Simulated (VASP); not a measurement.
The system is MgAl2C2.

```xyz
5
Lattice="3.3770 0.0000 0.0000 -1.6885 2.9246 0.0000 0.0000 0.0000 5.8170" Properties=species:S:1:pos:R:3 pbc="T T T"
Al    1.6885    0.9749    3.6222
Al    0.0000    1.9497    2.1948
Mg    0.0000    0.0000    0.0000
C     1.6885    0.9749    1.5438
C     0.0000    1.9497    4.2732
```

Base run:

```yaml
Program: VASP 6.6.1
Functional: BLYP
Potentials_or_basis: VASP PAW PBE potentials, release 64 (Al, Mg, C)
Cutoff: 520 eV
k_mesh: 7 × 7 × 4
Occupations: fermi-dirac, width 0.05 eV
Spin: no spin polarisation
```

Its results: band gap on the k mesh 1.94 eV, indirect (least direct gap 2.84 eV); pressure 5.3 GPa; largest force 3.146 eV/Å.

Q: The run is repeated on the same cell with these changes: functional from BLYP to PBE. What comes out?

A: Band gap on the k mesh 1.65 eV, indirect (least direct gap 2.56 eV); pressure 2.9 GPa; largest force 3.075 eV/Å.

PBE binds more tightly than BLYP, so the same cell stands under less pressure.

Caveats: the PAW data sets were made with another functional, which shifts forces and pressure a little (some runs); forces of over 1 eV/Å show positions far from the minimum, so gaps and moduli don't describe the material at rest (some runs).

A k mesh can miss the band edges.

Wall times with 5 atoms in the input: PBE band structure, 54 s; BLYP band structure, 87 s. They ran on one MPI rank of Intel Xeon Platinum 8488C (Sapphire Rapids). Launch command: `mpirun -np 1 vasp_std > vasp.out`. This isn't a like-for-like benchmark. The hosts were shared with other jobs.
